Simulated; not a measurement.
Input and command of a plane-wave DFT calculation:

```yaml
crystal:
  lattice:
    - [1.9105812687, 1.1030746098, 6.2569878754]
    - [-1.9105812687, 1.1030746098, 6.2569878754]
    - [0.0, -2.2061492196, 6.2569878754]
  atoms:
    - { symbol: Ba, position: [0.0, 0.0, 0.0] }
    - { symbol: Sr, position: [0.5, 0.5, 0.5] }
    - { symbol: O, position: [0.755501, 0.755501, 0.755501] }
    - { symbol: O, position: [0.244499, 0.244499, 0.244499] }
basis:
  ecutwfc: 420
kpoints:
  mp_grid: { grid: [6, 6, 6] }
hamiltonian:
  xc: lda
scf:
  occupations: { method: gaussian, width: 0.1 }
output:
  forces: true
  stress: true
  eigenvalues: true
```

```bash
dft run input.yaml --threads 1 --pin off --max-ram 1228MiB --backend cpu --events-out ev --progress --plain --runs-dir out
```

Processor: Intel(R) Xeon(R) Platinum 8375C CPU @ 2.90GHz (Ice Lake), 1 thread, on a host shared with other jobs.

Task: Estimate time, memory and problem size.

Result: About 2.6 s on 1 thread of Intel(R) Xeon(R) Platinum 8375C CPU @ 2.90GHz (Ice Lake), with other jobs on the host, peak memory 0.39 GiB. It solves 20 bands at 32 k points (the mesh reduced by the symmetry that the task leaves, which can be less than the crystal's) with about 1527 plane waves, in 6 SCF iterations.
